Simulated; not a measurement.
# HfS: energy over the lattice constants a and c

How does the energy of HfS (P-6m2, No. 187; 2 atoms in the cell) change over two coordinates at once? A grid of runs gives the map.

Method: DFT PBEsol, scalar-relativistic, plane waves, PAW.

16 further runs of the same task are left out: 16 set aside as unsound or not needed.

**1. Starting point**

It takes space group P-6m2 (No. 187, hexagonal). The conventional cell has a = 3.385 Å, b = 3.385 Å, c = 3.429 Å, α = 90.00°, β = 90.00°, γ = 120.00°. Hf (site symmetry -6m2) is surrounded by 6 S at 2.60 Å. S (site symmetry -6m2) has 6 Hf at 2.60 Å as nearest neighbours.

Coordinates:

```xyz
2
Lattice="3.3852 0.0000 0.0000 -1.6926 2.9317 0.0000 0.0000 0.0000 3.4292" Properties=species:S:1:pos:R:3 pbc="T T T"
Hf    0.0000    0.0000    0.0000
S     1.6926    0.9772    1.7146
```

The structure comes from the Materials Project (structure only).

**2. Probe: one point at the start**

input.yaml reads:

```yaml
crystal:
  lattice:
    - [3.3851959966, 0.0, 0.0]
    - [-1.6925979983, 2.9316657298, 0.0]
    - [0.0, 0.0, 3.42923596]
  atoms:
    - { symbol: Hf, position: [0.0, 0.0, 0.0] }
    - { symbol: S, position: [0.66666667, 0.33333333, 0.5] }
basis:
  ecutwfc: 420
kpoints:
  mp_grid: { grid: [6, 6, 6] }
hamiltonian:
  xc: pbesol
  pseudopotentials: { kind: paw, paw: { folder: soft_1 } }
scf:
  occupations: { method: gaussian, width: 0.1 }
output:
  forces: true
  stress: true
  eigenvalues: true
```

The run is started by

```console
dft run input.yaml --threads 1 --pin off --max-ram 2048MiB --backend cpu --events-out ev --progress --plain --runs-dir out
```

The program printed (excerpt; [...] marks lines left out):

```text
Warning: <dir> the record states the generating functional pbe (its physics header spells it `PBE`), which answers neither for hamiltonian.xc's functional nor for the pbesol family's — results may be inconsistent (PPs are generated against a specific XC)
[...]
Warning: RAYON_NUM_THREADS=1 ignored (pool sized by the plan → 1); use --threads N
[...]
Pseudopotentials: kind: paw
Pseudopotential: Hf, paw, valence charge 26, recommended cutoff 420 eV (normal), <dir>
Pseudopotential: S, paw, valence charge 6, recommended cutoff 420 eV (normal), <dir>
Functional definition: PBEsol
[...]
Crystal: 2 atoms, lattice volume = 34.033 Å³
Basis set: ecut = 420 eV, 671 PW (Γ), exchange–correlation on 48×48×48 points (8 copies of the dense FFT grid, shifted against one another)
[...]
SCF converged after 8 iterations
Free energy (F): -16486.997523 eV
[...]
E sigma→0 (E₀):  -16486.996656 eV
Entropy (-TS):   -0.001732 eV (-0.866 meV/atom)
Fermi energy:    17.380280 eV
[...]
--- Forces (eV/Å), atoms counted from 1 ---
  atom   1  Hf    -0.00000000     0.00000000     0.00000000
  atom   2  S     -0.00000000     0.00000000     0.00000000
[...]
--- Stress (GPa, compression-positive) ---
       -3.613888       0.000000      -0.000000
        0.000000      -3.613888      -0.000000
       -0.000000      -0.000000      -3.569417
  P = ⅓ Tr σ = -3.5991 GPa (-35.991 kbar)
--- Band table (eV; the first three rows and the last of 28) ---
  k-point 0: bands = ["-45.2385", "-13.9733", "-13.7186", "-13.7186", "1.0360", "4.8076", "4.8089", "4.8089", "4.8108", "4.8108", "4.8489", "4.8910", "13.3393", "13.3393", "13.5689", "14.1975", "18.8744", "19.8859", "19.8859", "20.2948"]
[...]
```

Wall time 1.8 s (1 thread of Arm Neoverse V2, shared host); peak memory 0.29 GiB.

From the probe: pressure -3.6 GPa, largest force 0.00 eV/Å, gap on this mesh none (metal). By this gap the next run takes a mesh of 15×15×12.

**3. Full relaxation**

input.yaml, as its differences from that of step 2:

```diff
@@ -11,3 +11,3 @@
 kpoints:
-  mp_grid: { grid: [6, 6, 6] }
+  mp_grid: { grid: [15, 15, 12] }
 hamiltonian:
@@ -21 +21,10 @@
   eigenvalues: true
+  write_density: true
+  write_potential: true
+  elf: true
+  volumetric_format: npy
+relax:
+  adjacent_minimum: "off"
+  f_tol: 0.005
+  max_steps: 80
+  cell: { stress_tol: 0.05 }
```

The run is started by

```console
dft run input.yaml --threads 1 --pin off --max-ram 2048MiB --backend cpu --events-out ev --progress --plain --runs-dir out
```

The program printed:

```text
Warning: <dir> the record states the generating functional pbe (its physics header spells it `PBE`), which answers neither for hamiltonian.xc's functional nor for the pbesol family's — results may be inconsistent (PPs are generated against a specific XC)
Warning: <dir> the record states the generating functional pbe (its physics header spells it `PBE`), which answers neither for hamiltonian.xc's functional nor for the pbesol family's — results may be inconsistent (PPs are generated against a specific XC)
Warning: RAYON_NUM_THREADS=1 ignored (pool sized by the plan → 1); use --threads N
Engine: dft, aarch64-unknown-linux-gnu
[... 4 set-up lines as earlier in the session ...]
  exchange = pbesol_x
  correlation = pbesol_c
Crystal: 2 atoms, lattice volume = 34.033 Å³
Basis set: ecut = 420 eV, 671 PW (Γ), exchange–correlation on 48×48×48 points (8 copies of the dense FFT grid, shifted against one another)
Bands: 20, of which v1, the nominal top of the filled ones, is band 16 counted from 1 (15 counted from 0)
Symmetry: 12 space group operations
Space group: P-6m2 (ITA 187), of the structure as read, at distance tolerance 3.2e-5 Å
k-points: 189 of 2700 (time reversal used)
Non-local potential: Hf, projectors of the file, l = 0: 3, l = 1: 2, l = 2: 2, l = 3: 3
Non-local potential: S, projectors of the file, l = 0: 2, l = 1: 2, l = 2: 1
PAW form: soft (Blöchl's): semilocal exchange-correlation on the pseudo side does not see the compensation charge
PAW frozen core: Hf, regenerated for the run's functional, and the local potential with it (the file was generated under x = pbe(κ = 0.804, μ = 0.2195149727645171), c = pbe(β = 0.06672455060314922))
PAW frozen core: S, regenerated for the run's functional, and the local potential with it (the file was generated under x = pbe(κ = 0.804, μ = 0.2195149727645171), c = pbe(β = 0.06672455060314922))
PAW one-centre angular grid: Hf, 590 points (default); XC on 64 Gauss nodes
PAW one-centre angular grid: S, 110 points (default); XC on 64 Gauss nodes
Initial density: superposition of atomic densities (chi_scale 0.1, normalization cell, long waves kept (reshape's long-wave potential 0.00 eV rms))
Initial wavefunctions: pseudopotential atomic-orbital guess
Functional: x = pbesol(κ = 0.804, μ = 0.12345679012345678), c = pbesol(β = 0.046)
SCF iter   1: F=—  HF=-16487.369147 eV  |F-HF|=—  |Δ(HF+E_count)|=         —  Δρ=5.00e-2  dr2=1.26e0  ethr=3.10e-3  ⟨swp⟩=5.9  Hψ=17580  notcnv=0
preconditioner: auto → none  [metal: Δε(μ)=0.069 eV  Ē_g=17.654 eV  σ=0.100 eV  W_gap=0.37  n_scr=8 (ndim 8)  ℏωp=34.9 eV  f_vac=0.000  D(μ)=0.13/eV (n_scr^D=0)  sad-step TF]
SCF iter   2: F=—  HF=-16487.102698 eV  |F-HF|=—  |Δ(HF+E_count)|=   2.66e-1  Δρ=2.62e-2  dr2=3.42e-1  ethr=3.10e-3  ⟨swp⟩=2.0  Hψ=6036  notcnv=0
SCF iter   3: F=—  HF=-16487.008517 eV  |F-HF|=—  |Δ(HF+E_count)|=   9.42e-2  Δρ=6.60e-3  dr2=1.15e-2  ethr=1.07e-3  ⟨swp⟩=2.4  Hψ=6908  notcnv=0
SCF iter   4: F=—  HF=-16486.987163 eV  |F-HF|=—  |Δ(HF+E_count)|=   2.14e-2  Δρ=2.63e-3  dr2=1.47e-3  ethr=3.58e-5  ⟨swp⟩=2.2  Hψ=9162  notcnv=0
SCF iter   5: F=—  HF=-16486.987676 eV  |F-HF|=—  |Δ(HF+E_count)|=   5.13e-4  Δρ=5.74e-4  dr2=1.40e-4  ethr=4.59e-6  ⟨swp⟩=2.0  Hψ=6002  notcnv=0
SCF iter   6: F=—  HF=-16486.987579 eV  |F-HF|=—  |Δ(HF+E_count)|=   9.68e-5  Δρ=9.60e-5  dr2=1.84e-6  ethr=4.36e-7  ⟨swp⟩=2.0  Hψ=6808  notcnv=0
SCF iter   7: F=—  HF=-16486.987586 eV  |F-HF|=—  |Δ(HF+E_count)|=   6.72e-6  Δρ=2.85e-5  dr2=1.30e-7  ethr=5.74e-9  ⟨swp⟩=2.4  Hψ=6553  notcnv=0
SCF iter   8: F=-16486.987586 eV  HF=-16486.987586 eV  |F-HF|=3.53e-10  |Δ(HF+E_count)|=   2.47e-8  Δρ=1.61e-6  dr2=5.50e-10  ethr=3.13e-10  ⟨swp⟩=9.2  Hψ=26437  notcnv=0
SCF 1 converged in 8 iterations: F = -16486.987586 eV  dr2 = 5.50e-10
relax step   1: F+E_penalty+E_count = -16486.98758567 eV  Δ(F+E_penalty+E_count) = +0.000e0 eV  max|allowed force component| = 4.510e-17 eV/Å  Δτ_max = 0.0000 Å  P = -3.506 GPa  Ω = 34.033 Å³  (8 SCF iters, dr2 threshold 1.00e-7 eV, accepted)
Crystal: 2 atoms, lattice volume = 32.663 Å³
Basis set: ecut = 420 eV, 635 PW (Γ), exchange–correlation on 48×48×48 points (8 copies of the dense FFT grid, shifted against one another)
Initial density: handed on by an earlier stage of this run
Initial wavefunctions: those handed on with the density
iter 1 solved again at ethr=1.11e-5 eV; its pass at ethr=3.10e-3 eV (dr2=3.54e-3 eV) is discarded
SCF iter   1: F=—  HF=-16486.990835 eV  |F-HF|=—  |Δ(HF+E_count)|=         —  Δρ=2.44e-3  dr2=3.58e-3  ethr=1.11e-5  ⟨swp⟩=1.9  Hψ=22770  notcnv=0
preconditioner: auto → none  [metal: Δε(μ)=0.090 eV  Ē_g=17.349 eV  σ=0.100 eV  W_gap=0.46  n_scr=8 (ndim 8)  ℏωp=35.6 eV  f_vac=0.000  D(μ)=0.16/eV (n_scr^D=0)]
SCF iter   2: F=—  HF=-16486.989645 eV  |F-HF|=—  |Δ(HF+E_count)|=   1.19e-3  Δρ=1.10e-3  dr2=3.71e-4  ethr=1.11e-5  ⟨swp⟩=2.0  Hψ=6056  notcnv=0
SCF iter   3: F=—  HF=-16486.989534 eV  |F-HF|=—  |Δ(HF+E_count)|=   1.11e-4  Δρ=3.74e-4  dr2=5.23e-5  ethr=1.16e-6  ⟨swp⟩=2.1  Hψ=6500  notcnv=0
SCF iter   4: F=—  HF=-16486.989522 eV  |F-HF|=—  |Δ(HF+E_count)|=   1.18e-5  Δρ=1.75e-4  dr2=8.80e-6  ethr=1.64e-7  ⟨swp⟩=2.0  Hψ=5877  notcnv=0
SCF iter   5: F=—  HF=-16486.989520 eV  |F-HF|=—  |Δ(HF+E_count)|=   2.26e-6  Δρ=5.28e-5  dr2=6.64e-7  ethr=2.75e-8  ⟨swp⟩=2.0  Hψ=6801  notcnv=0
SCF iter   6: F=-16486.989520 eV  HF=-16486.989520 eV  |F-HF|=8.73e-9  |Δ(HF+E_count)|=   1.34e-7  Δρ=8.49e-6  dr2=1.64e-8  ethr=6.25e-10  ⟨swp⟩=10.5  Hψ=31155  notcnv=0
SCF 2 converged in 6 iterations: F = -16486.989520 eV  dr2 = 1.64e-8
  Residual-converged pass: ⟨swp⟩=1.0  Hψ=4537  notcnv=0  max |occ|·‖R‖ = 7.1e-9 eV (tolerance 1.0e-8 eV)  dr2=1.64e-8  dr2_onsite=5.75e-8  max |Δocc| = 3.2e-10
relax step   2: F+E_penalty+E_count = -16486.98951976 eV  Δ(F+E_penalty+E_count) = -1.934e-3 eV  max|allowed force component| = 2.776e-17 eV/Å  Δτ_max = 0.0000 Å  P = +2.997 GPa  Ω = 32.663 Å³  energy of the carried Pulay correction = +4.857e-4 eV  (6 SCF iters, dr2 threshold 2.00e-7 eV, accepted)
Crystal: 2 atoms, lattice volume = 33.302 Å³
iter 1 solved again at ethr=3.71e-6 eV; its pass at ethr=3.10e-3 eV (dr2=1.19e-3 eV) is discarded
SCF iter   1: F=—  HF=-16486.996648 eV  |F-HF|=—  |Δ(HF+E_count)|=         —  Δρ=1.37e-3  dr2=1.11e-3  ethr=3.71e-6  ⟨swp⟩=2.2  Hψ=22446  notcnv=0
preconditioner: auto → none  [metal: Δε(μ)=0.072 eV  Ē_g=17.310 eV  σ=0.100 eV  W_gap=0.39  n_scr=8 (ndim 8)  ℏωp=35.2 eV  f_vac=0.000  D(μ)=0.20/eV (n_scr^D=0)]
SCF iter   2: F=—  HF=-16486.996262 eV  |F-HF|=—  |Δ(HF+E_count)|=   3.87e-4  Δρ=5.80e-4  dr2=9.52e-5  ethr=3.45e-6  ⟨swp⟩=2.0  Hψ=6055  notcnv=0
SCF iter   3: F=—  HF=-16486.996237 eV  |F-HF|=—  |Δ(HF+E_count)|=   2.45e-5  Δρ=2.22e-4  dr2=1.74e-5  ethr=2.97e-7  ⟨swp⟩=2.1  Hψ=6642  notcnv=0
SCF iter   4: F=—  HF=-16486.996233 eV  |F-HF|=—  |Δ(HF+E_count)|=   4.33e-6  Δρ=8.25e-5  dr2=9.66e-7  ethr=5.45e-8  ⟨swp⟩=2.0  Hψ=5917  notcnv=0
SCF iter   5: F=-16486.996233 eV  HF=-16486.996233 eV  |F-HF|=2.98e-8  |Δ(HF+E_count)|=   5.89e-8  Δρ=2.49e-5  dr2=9.51e-8  ethr=6.25e-10  ⟨swp⟩=10.6  Hψ=35232  notcnv=0
SCF 3 converged in 5 iterations: F = -16486.996233 eV  dr2 = 9.51e-8
relax step   3: F+E_penalty+E_count = -16486.99623296 eV  Δ(F+E_penalty+E_count) = -6.713e-3 eV  max|allowed force component| = 7.401e-17 eV/Å  Δτ_max = 0.0000 Å  P = -0.125 GPa  Ω = 33.302 Å³  energy of the carried Pulay correction = +2.578e-4 eV  (5 SCF iters, dr2 threshold 2.00e-7 eV, accepted)
Crystal: 2 atoms, lattice volume = 33.279 Å³
iter 1 solved again at ethr=3.04e-9 eV; its pass at ethr=3.10e-3 eV (dr2=9.74e-7 eV) is discarded
SCF iter   1: F=—  HF=-16486.996251 eV  |F-HF|=—  |Δ(HF+E_count)|=         —  Δρ=4.87e-5  dr2=8.74e-7  ethr=3.04e-9  ⟨swp⟩=2.0  Hψ=21305  notcnv=0
preconditioner: auto → none  [metal: Δε(μ)=0.079 eV  Ē_g=17.309 eV  σ=0.100 eV  W_gap=0.42  n_scr=8 (ndim 8)  ℏωp=35.3 eV  f_vac=0.000  D(μ)=0.20/eV (n_scr^D=0)]
SCF iter   2: F=—  HF=-16486.996251 eV  |F-HF|=—  |Δ(HF+E_count)|=   4.59e-7  Δρ=2.02e-5  dr2=9.78e-8  ethr=2.73e-9  ⟨swp⟩=2.0  Hψ=6046  notcnv=0
SCF iter   3: F=-16486.996251 eV  HF=-16486.996251 eV  |F-HF|=7.48e-9  |Δ(HF+E_count)|=   2.56e-8  Δρ=7.61e-6  dr2=1.19e-8  ethr=1.79e-10  ⟨swp⟩=9.0  Hψ=24757  notcnv=0
SCF 4 converged in 3 iterations: F = -16486.996251 eV  dr2 = 1.19e-8
relax step   4: F+E_penalty+E_count = -16486.99625096 eV  Δ(F+E_penalty+E_count) = -1.800e-5 eV  max|allowed force component| = 1.295e-16 eV/Å  Δτ_max = 0.0000 Å  P = -0.010 GPa  Ω = 33.279 Å³  energy of the carried Pulay correction = +2.660e-4 eV  (3 SCF iters, dr2 threshold 5.72e-8 eV, accepted)
Initial wavefunctions: pseudopotential atomic-orbital guess (no wavefunctions were taken with the density)
iter 1 solved again at ethr=4.03e-8 eV; its pass at ethr=3.10e-3 eV (dr2=1.29e-5 eV) is discarded
SCF iter   1: F=—  HF=-16486.995991 eV  |F-HF|=—  |Δ(HF+E_count)|=         —  Δρ=2.75e-5  dr2=3.85e-8  ethr=4.03e-8  ⟨swp⟩=4.1  Hψ=30648  notcnv=0
preconditioner: auto → none  [metal: Δε(μ)=0.079 eV  Ē_g=17.310 eV  σ=0.100 eV  W_gap=0.42  n_scr=8 (ndim 8)  ℏωp=35.3 eV  f_vac=0.000  D(μ)=0.20/eV (n_scr^D=0)]
SCF iter   2: F=—  HF=-16486.995989 eV  |F-HF|=—  |Δ(HF+E_count)|=   2.00e-6  Δρ=2.34e-5  dr2=9.40e-8  ethr=1.20e-10  ⟨swp⟩=3.2  Hψ=8916  notcnv=0
SCF iter   3: F=—  HF=-16486.995989 eV  |F-HF|=—  |Δ(HF+E_count)|=   2.54e-8  Δρ=9.08e-6  dr2=7.82e-9  ethr=1.20e-10  ⟨swp⟩=2.0  Hψ=6815  notcnv=0
SCF iter   4: F=—  HF=-16486.995989 eV  |F-HF|=—  |Δ(HF+E_count)|=   2.00e-9  Δρ=3.80e-6  dr2=1.43e-9  ethr=2.44e-11  ⟨swp⟩=2.0  Hψ=6037  notcnv=0
SCF iter   5: F=—  HF=-16486.995989 eV  |F-HF|=—  |Δ(HF+E_count)|=  3.02e-10  Δρ=1.15e-6  dr2=7.65e-11  ethr=4.47e-12  ⟨swp⟩=2.0  Hψ=6009  notcnv=0
SCF iter   6: F=-16486.995989 eV  HF=-16486.995989 eV  |F-HF|=7.28e-12  |Δ(HF+E_count)|=  1.09e-10  Δρ=1.45e-7  dr2=1.37e-12  ethr=1.00e-12  ⟨swp⟩=6.7  Hψ=20577  notcnv=0
SCF 5 converged in 6 iterations: F = -16486.995989 eV  dr2 = 1.37e-12
relax step   5: F+E_penalty+E_count = -16486.99598920 eV  Δ(F+E_penalty+E_count) = +2.618e-4 eV  max|allowed force component| = 9.252e-17 eV/Å  Δτ_max = 0.0000 Å  P = -0.011 GPa  Ω = 33.279 Å³  stress off target by 2.17e-2 GPa  SCF on the basis re-selected at this cell (its energy is not comparable with the rows above)  (6 SCF iters)
basis re-selected at this cell: Δ(F+E_penalty+E_count) = +2.618e-4 eV, ΔP = -0.001 GPa vs the last step (what re-selecting the basis moved, of the pressure what is left beyond the Pulay correction that the steps carried, after the strain that the cell walked since its last selection, with what the two solves' SCF thresholds leave and, on support functions, any second-order correction that the steps lacked; it is no measure of the basis error at this ecutwfc). This SCF's stress stands 2.17e-2 GPa from its target on what of the cell is left free (relax.cell.stress_tol is 5.00e-2 GPa) and its largest allowed force component is 9.25e-17 eV/Å (relax.f_tol is 5.00e-3 eV/Å): within both
SCF converged after 6 iterations
Free energy (F): -16486.995989 eV
Harris-Foulkes:  -16486.995989 eV  (|F-HF|=7.28e-12)
Internal energy: -16486.995012 eV  (E = F + TS)
E sigma→0 (E₀):  -16486.995500 eV
Entropy (-TS):   -0.000978 eV (-0.489 meV/atom)
Fermi energy:    17.781001 eV
--- Per-component energies (eV) ---
  E_band       = 15.088654
  E_kinetic    = 519.156534
  E_local      = -6871.147216  (includes V_loc(G=0)·N_el)
  E_nonlocal   = 100.110083
  E_hartree    = 3338.984617
  E_xc         = -354.949106
  E_vxc        = -340.505391  (∫ρ·V_xc dr)
  E_paw        = -8168.203257  (= ΣΔE_a)
  E_vpaw       = -70.494709  (= ΣTr[D̂ρ^β])
  E_aug_tail   = 0.000096  (compensation charges beyond the density's cutoff)
  E_ewald      = -5052.259768
  E_core_change = 1.313006  (= ΣΔE_core)
  E_smearing   = -0.000978  (= −TS)
  E_closure    = -0.000000  (closes the sum)
  Σ components = -16486.995989   (vs F -16486.995989, Δ=0.00e0)
--- Forces (eV/Å), atoms counted from 1 ---
  atom   1  Hf     0.00000000     0.00000000     0.00000000
  atom   2  S      0.00000000    -0.00000000     0.00000000
  max |Σ_I F_I| component: 4.16e-17 eV/Å
--- Stress (GPa, compression-positive) ---
       -0.005303       0.000000       0.000000
        0.000000      -0.005303      -0.000000
        0.000000      -0.000000      -0.021709
  P = ⅓ Tr σ = -0.0108 GPa (-0.108 kbar)
--- Band table (eV; the first three rows and the last of 189) ---
  k-point 0: bands = ["-44.7339", "-13.4834", "-13.2148", "-13.2148", "1.3384", "5.3147", "5.3169", "5.3169", "5.3186", "5.3186", "5.3554", "5.4023", "13.7488", "13.7488", "13.9914", "14.5384", "19.4862", "20.3795", "20.3795", "20.8082"]
  k-point 1: bands = ["-44.7333", "-13.5050", "-13.2131", "-13.2131", "1.4284", "5.3128", "5.3156", "5.3156", "5.3203", "5.3203", "5.3552", "5.4023", "13.0856", "13.7853", "13.7853", "15.3568", "19.5930", "19.5930", "19.6977", "21.5120"]
  k-point 2: bands = ["-44.7317", "-13.5636", "-13.2084", "-13.2084", "1.6849", "5.3083", "5.3123", "5.3123", "5.3245", "5.3245", "5.3545", "5.4023", "11.9121", "13.8841", "13.8841", "16.3587", "18.7597", "18.7597", "20.2332", "21.8408"]
  k-point 188: bands = ["-44.7030", "-13.6657", "-13.4822", "-13.4424", "3.2336", "5.3214", "5.3233", "5.3284", "5.3289", "5.3553", "5.3859", "5.4182", "10.3529", "11.1578", "12.6469", "17.4407", "20.2940", "21.7908", "22.0770", "23.6049"]
--- Relaxed structure (4 steps of the walk, 4 accepted, 1 SCFs on fresh bases) ---
  F+E_penalty+E_count = -16486.99598920 eV   max|allowed force component| = 9.252e-17 eV/Å   (the final SCF, on the basis selected at the relaxed cell)
  cell:  # Å, volume = 33.2790 Å³
    - [3.3573736303825488, 0.0, 9.72387063405858e-34]
    - [-1.6786868151912744, 2.9075708539072735, -7.642390010034556e-19]
    - [9.850374064736212e-34, -8.93947709527651e-19, 3.4091084925111534]
  atoms:
    - { symbol: Hf, position: [1.8503717008154222e-17, -1.850371700815423e-17, -1.2637928593072467e-33] }
    - { symbol: S, position: [0.6666666666666666, 0.3333333333333333, 0.49999999999999994] }
```

It took 57 s on 1 thread of Arm Neoverse V2, shared host; peak memory 0.43 GiB.

Step by step:

```csv
step,energy from step 1 (eV/cell),largest force component (eV/Å),pressure (GPa),volume (Å³)
1,0.0000,0.0000,-3.51,34.03
2,-0.0019,0.0000,3.00,32.66
3,-0.0086,0.0000,-0.12,33.30
4,-0.0087,0.0000,-0.01,33.28
5,-0.0084,0.0000,-0.01,33.28
```

Step 1 is the start. Step 5 repeats the geometry before it on a plane-wave basis chosen anew for that cell, so its energy need not be comparable with the rows above.

|  | before | after | change |
| --- | --- | --- | --- |
| a (Å) | 3.385 | 3.357 | -0.8 % |
| b (Å) | 3.385 | 3.357 | -0.8 % |
| c (Å) | 3.429 | 3.409 | -0.6 % |
| volume (Å³/atom) | 17.02 | 16.64 | -2.2 % |
| shortest distance (Å) | 2.600 | 2.581 | -0.7 % |
| space group (0.01 Å) | P-6m2 | P-6m2 | same |

Forces and stress were held to the start's 12 operations: a distortion of lower symmetry was not tested.

Density in a lattice plane of the grid's cell (edges 3.36 and 3.41 Å, at 0.333 of the third edge), which holds S.

Ten even steps from ' ' (0.15 e/Å³) to '@' (1.10 e/Å³):
```
::--==++++++==--::..                        ....
::::----==----::......                      ....
....::::::::::................::::::............
......................::::------==------::::....
..              ....::--==++**********++==--::..
..              ..::--++**##%%@@@@@@%%##**==--::
..              ..--==**%%@@@@@@@@@@@@@@%%**==--
::..          ..::--++%%@@@@@@######@@@@@@%%++--
::..          ..::==**%%@@@@**--::--**%%@@%%**==
::..          ..::==**@@@@%%++..  ..++%%@@@@**==
::..          ..::==**%%@@@@**--::--**%%@@%%**==
::..          ..::--++%%@@@@@@######@@@@@@%%++--
..              ..--==**%%@@@@@@@@@@@@@@%%**==--
..              ..::--++**##%%@@@@@@%%##**==--::
..              ....::--==++**********++==--::..
......................::::------==------::::....
....::::::::::................::::::............
::::----==----::......                      ....
::--==++++++==--::..                        ....
::==++****++==--::..                        ....
```
Columns run along the first of these edges and rows up along the second, over one cell in 24 and 20 even steps from the bottom left corner. Atoms in the plane (fractional): S at (0.67, 0.50).

ELF in the same plane.

Values, 12 rows by 12 columns:
```
0.18 0.25 0.29 0.24 0.17 0.15 0.21 0.27 0.29 0.27 0.21 0.16
0.15 0.14 0.15 0.13 0.14 0.26 0.47 0.59 0.62 0.59 0.46 0.27
0.26 0.12 0.08 0.11 0.27 0.55 0.74 0.79 0.79 0.79 0.74 0.54
0.50 0.20 0.10 0.19 0.50 0.77 0.83 0.75 0.67 0.75 0.83 0.76
0.65 0.29 0.14 0.29 0.63 0.82 0.72 0.32 0.14 0.34 0.73 0.81
0.69 0.33 0.16 0.33 0.67 0.82 0.61 0.08 0.01 0.13 0.62 0.81
0.65 0.29 0.14 0.29 0.63 0.82 0.72 0.32 0.14 0.34 0.73 0.81
0.50 0.20 0.10 0.19 0.50 0.77 0.83 0.75 0.67 0.75 0.83 0.76
0.26 0.12 0.08 0.11 0.27 0.55 0.74 0.79 0.79 0.79 0.74 0.54
0.15 0.14 0.15 0.13 0.14 0.26 0.47 0.59 0.62 0.59 0.46 0.27
0.18 0.25 0.29 0.24 0.17 0.15 0.21 0.27 0.29 0.27 0.21 0.16
0.22 0.32 0.37 0.31 0.20 0.13 0.14 0.15 0.15 0.14 0.14 0.15
```
Columns run along the first of these edges and rows up along the second, over one cell in 12 and 12 even steps from the bottom left corner. Atoms in the plane (fractional): S at (0.67, 0.50).

Both are smooth fields of the valence electrons: close to the nuclei they are not physical.

Maxima of ELF outside the ion cores: 0.87 beside S, off the lines to its neighbours, 0.9 Å from S; 0.86 on the S–Hf line, 0.8 Å from S; 0.77 between the atoms, 1.9 Å from Hf.

(Part 1 of 3 ends here.)
